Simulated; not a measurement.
# MgZnO2: further runs on a relaxed guess, part 2 of 3

The task, for MgZnO2: see whether it has a gap, which orbitals make up the states near it and how charge is shared, tighten the relaxation, compute its phonons and get the carriers' masses.

DFT PBE, scalar-relativistic, plane waves, PAW. Earlier steps stand in the parts before.

### 3 Tight relaxation for the response runs, on the response runs' mesh and smearing

File input.yaml:

```yaml
crystal:
  lattice:
    - [1.5208355626, 0.8780548215, 4.935007874]
    - [-1.5208355626, 0.8780548215, 4.935007874]
    - [0.0, -1.7561096429, 4.935007874]
  atoms:
    - { symbol: Mg, position: [0.0, 0.0, 0.0] }
    - { symbol: Zn, position: [0.5, 0.5, 0.5] }
    - { symbol: O, position: [0.2525685124, 0.2525685124, 0.2525685124] }
    - { symbol: O, position: [0.7474314876, 0.7474314876, 0.7474314876] }
basis:
  ecutwfc: 420
kpoints:
  mp_grid: { grid: [12, 12, 12] }
hamiltonian:
  xc: pbe
scf:
  occupations: { method: fixed }
output:
  forces: true
  stress: true
  eigenvalues: true
  write_density: true
  write_potential: true
  elf: true
  volumetric_format: npy
relax:
  adjacent_minimum: "off"
  f_tol: 0.001
  max_steps: 60
  cell: { stress_tol: 0.01 }
```

Started as:

```console
$ dft run input.yaml --threads 1 --pin off --max-ram 2560MiB --backend cpu --events-out ev --progress --plain --runs-dir out
```

Log:

```text
Warning: RAYON_NUM_THREADS=1 ignored (pool sized by the plan → 1); use --threads N
basis.fft_grid_basis auto: the FFT boxes are laid along the combinations [[1, -1, 0], [0, 1, 0], [0, -1, 1]] of the cell's own vectors, 3.042, 5.238 and 3.042 Å long. The dense box has 24×36×24 points. Along the cell's own vectors, as sized, it would have 36×36×36, 2.25 times as many. Of the 12 symmetry operations that the crystal satisfies within crystal.symmetry.tolerance (time reversal apart; of a slab, those that keep its plane) the dense box along the cell's own vectors carries 12, and the one as laid loses 8 of those. basis.fft_grid_basis: typed keeps the cell's own vectors: state it where this run's energies or levels are differenced outside the engine with another run's, or held beside a run that keeps those vectors. Those combinations have planes normal to reciprocal vector 3, as the cell's own vectors have. Each planar average written beside output.write_density, output.write_potential has a row for each plane of the box: 24. The volumetric files lie along those combinations, not along the cell's own vectors: a cube or XSF file states them, and fields.json those of NumPy files.
[... 10 set-up lines as earlier in the session ...]
Crystal: 4 atoms, lattice volume = 39.541 Å³
Basis set: ecut = 420 eV, 779 PW (Γ), FFT grids on a1−a2, a2, −a2+a3, exchange–correlation on 48×72×48 points (8 copies of the dense FFT grid, shifted against one another)
Bands: 21, of which v1, the nominal top of the filled ones, is band 17 counted from 1 (16 counted from 0)
[... 2 set-up lines as earlier in the session ...]
k-points: 189 of 1728
[... 10 set-up lines as earlier in the session ...]
SCF iter   1: F=—  HF=-6380.693417 eV  |F-HF|=—  |Δ(HF+E_count)|=         —  Δρ=7.50e-4  dr2=1.05e-4  ethr=1.77e-3  ⟨swp⟩=4.8  Hψ=16985  notcnv=0  defer=375
preconditioner: auto → none  [insulator: Δε(μ)=2.420 eV  Ē_g=14.209 eV  n_scr=16 (ndim 8)  ℏωp=30.1 eV  f_vac=0.000  ε∞_Penn≈5.5]
SCF iter   2: F=—  HF=-6380.693426 eV  |F-HF|=—  |Δ(HF+E_count)|=   8.67e-6  Δρ=4.50e-4  dr2=2.95e-5  ethr=3.08e-7  ⟨swp⟩=2.2  Hψ=9103  notcnv=0  defer=378
SCF iter   3: F=—  HF=-6380.693481 eV  |F-HF|=—  |Δ(HF+E_count)|=   5.51e-5  Δρ=1.98e-4  dr2=7.16e-6  ethr=8.67e-8  ⟨swp⟩=2.0  Hψ=6048  notcnv=0  defer=191
SCF iter   4: F=—  HF=-6380.693505 eV  |F-HF|=—  |Δ(HF+E_count)|=   2.40e-5  Δρ=5.00e-5  dr2=4.59e-7  ethr=2.11e-8  ⟨swp⟩=2.0  Hψ=6426  notcnv=0  defer=305
iter 5 did not close the SCF: its close was put off for the readings that it lacked (scf_convergence_deferred on its scf_iter line)
SCF iter   5: F=-6380.693505 eV  HF=-6380.693505 eV  |F-HF|=1.49e-8  |Δ(HF+E_count)|=   3.79e-7  Δρ=1.11e-5  dr2=1.42e-8  ethr=1.35e-9  ⟨swp⟩=2.0  Hψ=6048  notcnv=0  defer=351
SCF iter   6: F=-6380.693505 eV  HF=-6380.693505 eV  |F-HF|=1.57e-9  |Δ(HF+E_count)|=   2.02e-8  Δρ=3.42e-6  dr2=2.52e-9  ethr=4.17e-11  ⟨swp⟩=7.6  Hψ=27848  notcnv=0
SCF 1 converged in 6 iterations: F = -6380.693505 eV  dr2 = 2.52e-9
relax step   1: F+E_penalty+E_count = -6380.69350504 eV  Δ(F+E_penalty+E_count) = +0.000e0 eV  max|allowed force component| = 6.201e-4 eV/Å  Δτ_max = 0.0000 Å  P = -0.005 GPa  Ω = 39.541 Å³  (6 SCF iters, dr2 threshold 1.00e-7 eV, accepted)
Crystal: 4 atoms, lattice volume = 39.540 Å³
Initial density: handed on by an earlier stage of this run
Initial wavefunctions: those handed on with the density
iter 1 solved again at ethr=3.50e-11 eV; its pass at ethr=3.10e-3 eV (dr2=1.19e-8 eV) is discarded
SCF iter   1: F=—  HF=-6380.693515 eV  |F-HF|=—  |Δ(HF+E_count)|=         —  Δρ=9.42e-6  dr2=1.46e-8  ethr=3.50e-11  ⟨swp⟩=2.2  Hψ=18730  notcnv=0  defer=1
preconditioner: auto → none  [insulator: Δε(μ)=2.423 eV  Ē_g=14.208 eV  n_scr=16 (ndim 8)  ℏωp=30.1 eV  f_vac=0.000  ε∞_Penn≈5.5]
SCF iter   2: F=—  HF=-6380.693508 eV  |F-HF|=—  |Δ(HF+E_count)|=   6.86e-6  Δρ=4.01e-6  dr2=2.48e-9  ethr=3.50e-11  ⟨swp⟩=2.0  Hψ=7182  notcnv=0  defer=1
SCF iter   3: F=—  HF=-6380.693508 eV  |F-HF|=—  |Δ(HF+E_count)|=  1.88e-10  Δρ=1.94e-6  dr2=6.25e-10  ethr=7.29e-12  ⟨swp⟩=2.0  Hψ=6048  notcnv=0  defer=1
SCF iter   4: F=-6380.693508 eV  HF=-6380.693508 eV  |F-HF|=1.36e-11  |Δ(HF+E_count)|=  1.28e-10  Δρ=3.53e-7  dr2=2.84e-11  ethr=1.00e-12  ⟨swp⟩=7.0  Hψ=22817  notcnv=0
SCF 2 converged in 4 iterations: F = -6380.693508 eV  dr2 = 2.84e-11
relax step   2: F+E_penalty+E_count = -6380.69350768 eV  Δ(F+E_penalty+E_count) = -2.640e-6 eV  max|allowed force component| = 4.310e-4 eV/Å  Δτ_max = 0.0000 Å  P = -0.003 GPa  Ω = 39.540 Å³  energy of the carried Pulay correction = +2.512e-6 eV  (4 SCF iters, dr2 threshold 2.66e-10 eV, accepted)
Initial wavefunctions: pseudopotential atomic-orbital guess (no wavefunctions were taken with the density)
iter 1 solved again at ethr=4.59e-9 eV; its pass at ethr=3.10e-3 eV (dr2=1.56e-6 eV) is discarded
SCF iter   1: F=—  HF=-6380.693520 eV  |F-HF|=—  |Δ(HF+E_count)|=         —  Δρ=1.41e-6  dr2=2.58e-10  ethr=4.59e-9  ⟨swp⟩=3.2  Hψ=29069  notcnv=0  defer=378
SCF iter   2: F=—  HF=-6380.693513 eV  |F-HF|=—  |Δ(HF+E_count)|=   6.86e-6  Δρ=8.33e-7  dr2=1.75e-10  ethr=1.00e-12  ⟨swp⟩=2.9  Hψ=8004  notcnv=0  defer=378
SCF iter   3: F=—  HF=-6380.693513 eV  |F-HF|=—  |Δ(HF+E_count)|=  2.00e-11  Δρ=4.66e-7  dr2=2.18e-11  ethr=1.00e-12  ⟨swp⟩=2.3  Hψ=5639  notcnv=0  defer=378
SCF iter   4: F=—  HF=-6380.693513 eV  |F-HF|=—  |Δ(HF+E_count)|=  5.46e-11  Δρ=1.74e-7  dr2=1.22e-11  ethr=1.00e-12  ⟨swp⟩=1.0  Hψ=3969  notcnv=0  defer=378
SCF iter   5: F=-6380.693513 eV  HF=-6380.693513 eV  |F-HF|=9.09e-13  |Δ(HF+E_count)|=  9.09e-13  Δρ=7.50e-8  dr2=1.16e-12  ethr=1.00e-12  ⟨swp⟩=7.2  Hψ=21591  notcnv=0
SCF 3 converged in 5 iterations: F = -6380.693513 eV  dr2 = 1.16e-12
relax step   3: F+E_penalty+E_count = -6380.69351283 eV  Δ(F+E_penalty+E_count) = -5.149e-6 eV  max|allowed force component| = 4.336e-4 eV/Å  Δτ_max = 0.0000 Å  P = -0.003 GPa  Ω = 39.540 Å³  stress off target by 5.34e-3 GPa  SCF on the basis re-selected at this cell (its energy is not comparable with the rows above)  (5 SCF iters)
basis re-selected at this cell: Δ(F+E_penalty+E_count) = -5.149e-6 eV, ΔP = -0.000 GPa vs the last step (what re-selecting the basis moved, of the pressure what is left beyond the Pulay correction that the steps carried, after the strain that the cell walked since its last selection, with what the two solves' SCF thresholds leave and, on support functions, any second-order correction that the steps lacked; it is no measure of the basis error at this ecutwfc). This SCF's stress stands 5.34e-3 GPa from its target on what of the cell is left free (relax.cell.stress_tol is 1.00e-2 GPa) and its largest allowed force component is 4.34e-4 eV/Å (relax.f_tol is 1.00e-3 eV/Å): within both
SCF converged after 5 iterations
Free energy (F): -6380.693513 eV
Harris-Foulkes:  -6380.693513 eV  (|F-HF|=9.09e-13)
Internal energy: -6380.693513 eV  (E = F + TS)
E sigma→0 (E₀):  -6380.693513 eV
Fermi energy:    8.632059 eV
--- Per-component energies (eV) ---
  E_band       = -227.306122
  E_kinetic    = 560.660489
  E_local      = -3365.437329  (includes V_loc(G=0)·N_el)
  E_nonlocal   = 812.391679
  E_hartree    = 1275.537972
  E_xc         = -314.714579
  E_vxc        = -279.218700  (∫ρ·V_xc dr)
  E_paw        = -2442.712959  (= ΣΔE_a)
  E_vpaw       = -506.782708  (= ΣTr[D̂ρ^β])
  E_aug_tail   = 0.004487  (compensation charges beyond the density's cutoff)
  E_ewald      = -2906.423273
  E_smearing   = -0.000000  (= −TS)
  E_closure    = -0.000000  (closes the sum)
  Σ components = -6380.693513   (vs F -6380.693513, Δ=0.00e0)
--- Forces (eV/Å), atoms counted from 1 ---
  atom   1  Mg     0.00000000    -0.00000000     0.00000000
  atom   2  Zn     0.00000000    -0.00000000     0.00000000
  atom   3  O     -0.00000000     0.00000000     0.00043356
  atom   4  O      0.00000000    -0.00000000    -0.00043356
  max |Σ_I F_I| component: 2.89e-18 eV/Å
--- Stress (GPa, compression-positive) ---
       -0.001395       0.000000      -0.000000
        0.000000      -0.001395      -0.000000
       -0.000000      -0.000000      -0.005335
  P = ⅓ Tr σ = -0.0027 GPa (-0.027 kbar)
--- Band table (eV; the first three rows and the last of 189) ---
  k-point 0: bands = ["-64.2461", "-31.0157", "-30.9794", "-30.9794", "-9.0581", "-7.7864", "2.5900", "3.8237", "3.8237", "4.4171", "4.4171", "5.0108", "7.9939", "7.9939", "8.0155", "8.3167", "8.3167", "11.0551", "15.1089", "19.6446", "22.6663"]
  k-point 1: bands = ["-64.2458", "-31.0151", "-30.9828", "-30.9802", "-8.9922", "-7.7699", "2.6912", "3.8073", "3.8467", "4.3904", "4.4030", "5.0068", "7.5108", "7.7696", "7.9485", "8.2796", "8.3158", "11.5621", "15.4631", "19.5558", "21.9344"]
  k-point 2: bands = ["-64.2451", "-31.0133", "-30.9921", "-30.9823", "-8.8054", "-7.7251", "2.9629", "3.7795", "3.8992", "4.2835", "4.3794", "4.9879", "6.7232", "7.0969", "7.8025", "8.1992", "8.2588", "12.5898", "16.3305", "19.2691", "20.7030"]
  k-point 188: bands = ["-64.2461", "-31.0159", "-30.9794", "-30.9794", "-8.4896", "-8.4631", "3.4868", "3.8526", "3.8526", "4.4217", "4.4217", "5.5357", "5.6083", "7.6413", "7.6413", "8.6321", "8.6321", "13.3681", "14.3104", "20.6586", "20.9341"]
--- Relaxed structure (2 steps of the walk, 2 accepted, 1 SCFs on fresh bases) ---
  F+E_penalty+E_count = -6380.69351283 eV   max|allowed force component| = 4.336e-4 eV/Å   (the final SCF, on the basis selected at the relaxed cell)
  cell:  # Å, volume = 39.5400 Å³
    - [1.52078030120129, 0.8780229162935124, 4.935298566229216]
    - [-1.52078030120129, 0.8780229162935124, 4.935298566229216]
    - [4.77536965065667e-34, -1.7560458325370216, 4.935298566238112]
  atoms:
    - { symbol: Mg, position: [1.5886086257848923e-36, -1.3175956133634614e-36, 1.3550650621457353e-37] }
    - { symbol: Zn, position: [0.5, 0.5, 0.5000000000000001] }
    - { symbol: O, position: [0.25256984378477476, 0.25256984378477476, 0.2525698437847747] }
    - { symbol: O, position: [0.7474301562152253, 0.7474301562152253, 0.7474301562152253] }
```

It took 24 s on 1 thread of Arm Neoverse V2, shared host; peak memory 0.42 GiB.

Relaxation path:

| step | energy from step 1 (eV/cell) | largest force component (eV/Å) | pressure (GPa) | volume (Å³) |
| --- | --- | --- | --- | --- |
| 1 | 0.0000 | 0.0006 | 0.00 | 39.54 |
| 2 | 0.0000 | 0.0004 | 0.00 | 39.54 |
| 3 | 0.0000 | 0.0004 | 0.00 | 39.54 |

Step 1 is the start. Step 3 repeats the geometry before it on a plane-wave basis chosen anew for that cell, so its energy need not be comparable with the rows above.

Lengths and angles in the start's conventional setting:

|  | before | after | change |
| --- | --- | --- | --- |
| a (Å) | 3.042 | 3.042 | 0.0 % |
| b (Å) | 3.042 | 3.042 | 0.0 % |
| c (Å) | 14.805 | 14.806 | 0.0 % |
| volume (Å³/atom) | 9.89 | 9.89 | 0.0 % |
| shortest distance (Å) | 2.125 | 2.125 | 0.0 % |
| space group (0.01 Å) | R-3m | R-3m | same |

The run keeps the 12 symmetry operations of the start, so it could not have lowered the symmetry.

The maps below are laid out on this run's own conventional cell (a, b, c = 3.042, 3.042, 14.806 Å).

Density in a lattice plane of the grid's cell (edges 3.04 and 14.81 Å, at 0.000 of the third edge), which holds Mg and Zn and O.

Values in e/Å³, 12 rows by 6 columns:
```
 0.07  0.12  0.33  0.56  0.33  0.12
 0.14  0.15  0.27  0.46  0.28  0.15
 7.42  2.93  0.35  0.12  0.35  2.93
 0.17  0.14  0.13  0.17  0.12  0.14
 0.14  0.16  0.33  0.55  0.33  0.16
41.84  5.07  0.30  0.11  0.30  5.07
 0.14  0.16  0.33  0.55  0.33  0.16
 0.17  0.14  0.12  0.17  0.13  0.14
 7.42  2.93  0.35  0.12  0.35  2.93
 0.14  0.15  0.28  0.46  0.27  0.15
 0.07  0.12  0.33  0.56  0.33  0.12
31.42  5.06  0.13  0.12  0.13  5.06
```
Columns run along the first of these edges and rows up along the second, over one cell in 6 and 12 even steps from the bottom left corner. Atoms in the plane (fractional): Mg at (0.00, 0.00), Zn at (0.00, 0.50), O at (0.00, 0.25), O at (1.00, 0.75).

ELF in the same plane.

Ten even steps from ' ' (0.00) to '@' (0.81):
```
..  ==##==  
  ..==**==..
    ......  
@@**......**
--@@**..**@@
@@@@::  ::@@
..          
  ..**%%**..
....::++::..
    ......  
....::++::..
  ..**%%**..
..          
@@@@::  ::@@
--@@**..**@@
@@**......**
    ......  
  ..==**==..
..  ==##==  
::==  ..  ==
```
Columns run along the first of these edges and rows up along the second, over one cell in 6 and 20 even steps from the bottom left corner. Atoms in the plane (fractional): Mg at (0.00, 0.00), Zn at (0.00, 0.50), O at (0.00, 0.25), O at (1.00, 0.75).

Both are smooth fields of the valence electrons: close to the nuclei they are not physical.

The highest ELF values outside the cores: 0.83 in the shell around O, 0.6 Å from O.

### 4 Changed: occupations.method fermi_dirac, occupations.width 0.05, preconditioner kerker

input.yaml: that of step 3 with these lines changed.

```diff
@@ -17,11 +17,8 @@
 scf:
-  occupations: { method: fixed }
+  occupations: { method: fermi_dirac, width: 0.05 }
+  mixing: { preconditioner: kerker }
 output:
   forces: true
+  eigenvalues: true
   stress: true
-  eigenvalues: true
-  write_density: true
-  write_potential: true
-  elf: true
-  volumetric_format: npy
 relax:
```

Started as:

```console
$ dft run input.yaml --threads 1 --pin off --max-ram 2560MiB --backend cpu --events-out ev --progress --plain --runs-dir out
```

Log (excerpt; [...] marks lines left out):

```text
Warning: RAYON_NUM_THREADS=1 ignored (pool sized by the plan → 1); use --threads N
[...]
[... 5 set-up lines as earlier in the session ...]
[...]
Crystal: 4 atoms, lattice volume = 39.541 Å³
[...]
    - [1.5207794816721119, 0.8780224431381207, 4.9352995588842825]
    - [-1.5207794816721119, 0.8780224431381207, 4.9352995588842825]
    - [2.852659630697165e-34, -1.7560448862262383, 4.9352995588931785]
  atoms:
    - { symbol: Mg, position: [5.721253601970661e-23, 5.721253601970432e-23, 5.721253602133448e-23] }
    - { symbol: Zn, position: [0.5000000000000001, 0.5000000000000001, 0.5] }
    - { symbol: O, position: [0.25256975123848074, 0.25256975123848074, 0.2525697512384807] }
    - { symbol: O, position: [0.7474302487615195, 0.7474302487615195, 0.7474302487615193] }
```

It took 22 s on 1 thread of Arm Neoverse V2, shared host; peak memory 0.42 GiB.

| run | ending | energy change | pressure (GPa) | gap (eV) | force (eV/Å) | cycles | time |
| --- | --- | --- | --- | --- | --- | --- | --- |
| step 3 | converged | 0 | 0.0 | 2.42 | 0.00 | 15 | 24 s |
| variant | converged | 0.0 meV/atom (σ→0) | 0.0 | 2.42 | 0.00 | 18 | 22 s |

Changing the smearing and mixing hardly moves the energy: 0.0 meV/atom.

### 5 Phonons on a q mesh

File input.yaml:

```yaml
crystal:
  lattice:
    - [1.5207803012, 0.8780229163, 4.9352985662]
    - [-1.5207803012, 0.8780229163, 4.9352985662]
    - [0.0, -1.7560458325, 4.9352985662]
  atoms:
    - { symbol: Mg, position: [0.0, 0.0, 0.0] }
    - { symbol: Zn, position: [0.5, 0.5, 0.5] }
    - { symbol: O, position: [0.2525698438, 0.2525698438, 0.2525698438] }
    - { symbol: O, position: [0.7474301562, 0.7474301562, 0.7474301562] }
basis:
  ecutwfc: 420
kpoints:
  mp_grid: { grid: [12, 12, 12] }
hamiltonian:
  xc: pbe
scf:
  occupations: { method: fixed }
output:
  eigenvalues: true
phonons:
  method: dfpt
  dielectric: true
  rigid_motions: translations
  eigenvectors: true
  qmesh: [3, 3, 3]
  temperatures: { t_max: 1000, t_step: 100 }
  qpath:
    path:
      - [[0.0, 0.0, 0.0], [0.5, 0.5, 0.5], [0.81223279, 0.18776721, 0.5]]
      - [[0.5, -0.18776721, 0.18776721], [0.5, 0.0, 0.0], [0.0, 0.0, 0.0], [0.3438836, -0.3438836, 0.0]]
      - [[0.6561164, 0.0, 0.3438836], [0.5, 0.0, 0.5], [0.0, 0.0, 0.0]]
    npoints: 8
```

Started as:

```console
$ dft run input.yaml --threads 1 --pin off --max-ram 2560MiB --backend cpu --events-out ev --progress --plain --runs-dir out
```

Log:

```text
Warning: phonons: the dynamical matrix that this run interpolates holds no multipole term above the dipole-dipole one, and a site of this crystal is no centre of inversion, so its interpolated transverse optical and acoustic branches and sound speeds can stay off near Gamma, and the density of states and the thermodynamics with them. What a run solves at a wave vector of phonons.qpoints, Gamma apart, where the deck admits one, is free of this, and under fd what a larger phonons.supercell samples
Warning: RAYON_NUM_THREADS=1 ignored (pool sized by the plan → 1); use --threads N
[... 10 set-up lines as earlier in the session ...]
Crystal: 4 atoms, lattice volume = 39.540 Å³
Basis set: ecut = 420 eV, 779 PW (Γ), exchange–correlation on 72×72×72 points (8 copies of the dense FFT grid, shifted against one another)
Bands: 21, of which v1, the nominal top of the filled ones, is band 17 counted from 1 (16 counted from 0)
[... 1 set-up line as earlier in the session ...]
k-points: 476 of 1728 (irreducible under 2 space group operations, time reversal used)
[... 10 set-up lines as earlier in the session ...]
SCF iter   1: F=—  HF=-6380.693416 eV  |F-HF|=—  |Δ(HF+E_count)|=         —  Δρ=7.49e-4  dr2=1.04e-4  ethr=1.77e-3  ⟨swp⟩=4.8  Hψ=42747  notcnv=0  defer=943
preconditioner: auto → none  [insulator: Δε(μ)=2.420 eV  Ē_g=14.209 eV  n_scr=16 (ndim 8)  ℏωp=30.1 eV  f_vac=0.000  ε∞_Penn≈5.5]
SCF iter   2: F=—  HF=-6380.693426 eV  |F-HF|=—  |Δ(HF+E_count)|=   9.61e-6  Δρ=4.47e-4  dr2=2.89e-5  ethr=3.05e-7  ⟨swp⟩=2.2  Hψ=22919  notcnv=0  defer=952
SCF iter   3: F=—  HF=-6380.693489 eV  |F-HF|=—  |Δ(HF+E_count)|=   6.33e-5  Δρ=1.97e-4  dr2=7.15e-6  ethr=8.51e-8  ⟨swp⟩=2.0  Hψ=15232  notcnv=0  defer=443
SCF iter   4: F=—  HF=-6380.693512 eV  |F-HF|=—  |Δ(HF+E_count)|=   2.30e-5  Δρ=4.98e-5  dr2=4.58e-7  ethr=2.10e-8  ⟨swp⟩=2.0  Hψ=16183  notcnv=0  defer=39
SCF iter   5: F=—  HF=-6380.693513 eV  |F-HF|=—  |Δ(HF+E_count)|=   4.80e-7  Δρ=1.11e-5  dr2=1.40e-8  ethr=1.35e-9  ⟨swp⟩=2.0  Hψ=15232  notcnv=0
SCF iter   6: F=—  HF=-6380.693513 eV  |F-HF|=—  |Δ(HF+E_count)|=   2.08e-8  Δρ=3.58e-6  dr2=2.74e-9  ethr=4.13e-11  ⟨swp⟩=2.0  Hψ=18088  notcnv=0
SCF iter   7: F=—  HF=-6380.693513 eV  |F-HF|=—  |Δ(HF+E_count)|=  4.64e-11  Δρ=1.24e-6  dr2=3.24e-10  ethr=8.05e-12  ⟨swp⟩=2.0  Hψ=15233  notcnv=0
SCF iter   8: F=-6380.693513 eV  HF=-6380.693513 eV  |F-HF|=1.82e-12  |Δ(HF+E_count)|=  2.46e-11  Δρ=3.96e-7  dr2=2.73e-11  ethr=1.00e-12  ⟨swp⟩=7.4  Hψ=57988  notcnv=0
SCF 1 converged in 8 iterations: F = -6380.693513 eV  dr2 = 2.73e-11
NSCF: frozen V_eff on 5 k-points
DFPT response loops at Γ: preconditioner auto → Resta (q_TF=auto, 2.661 Å⁻¹)  ε∞=5.0 (no band partly filled); β = 1.00, the filter's whole step (`scf.mixing.beta` (0.50) is not read by the response loops at its default; to damp them type it under 1.00, their step now; it binds the ground state too); Broyden in place of MSR1
── the response to a field inside a basis, on 12×12×12 k-points: an SCF that follows is theirs, and a resumed run solves both again ──
Bands: 18, of which v1, the nominal top of the filled ones, is band 17 counted from 1 (16 counted from 0)
k-points: 182 of 1728
[... 2 set-up lines as earlier in the session ...]
Eigensolver: Dense (182 Hₖ)
SCF iter   1: F=—  HF=-6380.695172 eV  |F-HF|=—  |Δ(HF+E_count)|=         —  Δρ=6.62e-4  dr2=3.27e-5  ethr=1.00e-1
preconditioner: auto → none  [insulator: Δε(μ)=2.469 eV  Ē_g=11.269 eV  n_scr=16 (ndim 8)  ℏωp=30.1 eV  f_vac=0.000  ε∞_Penn≈8.1]
SCF iter   2: F=—  HF=-6380.695179 eV  |F-HF|=—  |Δ(HF+E_count)|=   7.51e-6  Δρ=3.92e-4  dr2=2.39e-5  ethr=9.60e-8
SCF iter   3: F=—  HF=-6380.695186 eV  |F-HF|=—  |Δ(HF+E_count)|=   6.99e-6  Δρ=1.90e-4  dr2=9.33e-6  ethr=7.03e-8
SCF iter   4: F=—  HF=-6380.695183 eV  |F-HF|=—  |Δ(HF+E_count)|=   3.24e-6  Δρ=2.23e-5  dr2=1.06e-7  ethr=2.74e-8
SCF iter   5: F=-6380.695183 eV  HF=-6380.695183 eV  |F-HF|=6.07e-9  |Δ(HF+E_count)|=   1.59e-8  Δρ=8.52e-6  dr2=8.80e-9  ethr=3.10e-10
SCF 1 converged in 5 iterations: F = -6380.695183 eV  dr2 = 8.80e-9
DFPT response loops at Γ: preconditioner auto → Resta (q_TF=auto, 2.661 Å⁻¹)  ε∞=4.9 (no band partly filled); β = 1.00, the filter's whole step (`scf.mixing.beta` (0.50) is not read by the response loops at its default; to damp them type it under 1.00, their step now; it binds the ground state too); Broyden in place of MSR1
NSCF: frozen V_eff on 189 k-points
NSCF: frozen V_eff on 1872 k-points
DFPT response loops at q = (0, 0, 0.3333333333333333) (fractional): preconditioner auto → Resta (q_TF=auto, 2.661 Å⁻¹)  ε∞=5.0 (no band partly filled); β = 1.00, the filter's whole step (`scf.mixing.beta` (0.50) is not read by the response loops at its default; to damp them type it under 1.00, their step now; it binds the ground state too); Broyden in place of MSR1
phonons.qmesh, q = [0.0000, 0.0000, 0.3333]: its response loops start from zero, take more passes and end by a threshold: the memory limit or budget leaves too little room for the subspace of the ground state's own states beside the solves, or none could be made (phonons.method)
```

Run time: 22 min. Hardware: 1 thread of Arm Neoverse V2, shared host.

It was stopped at the time limit.

(Continued in part 3 of 3.)
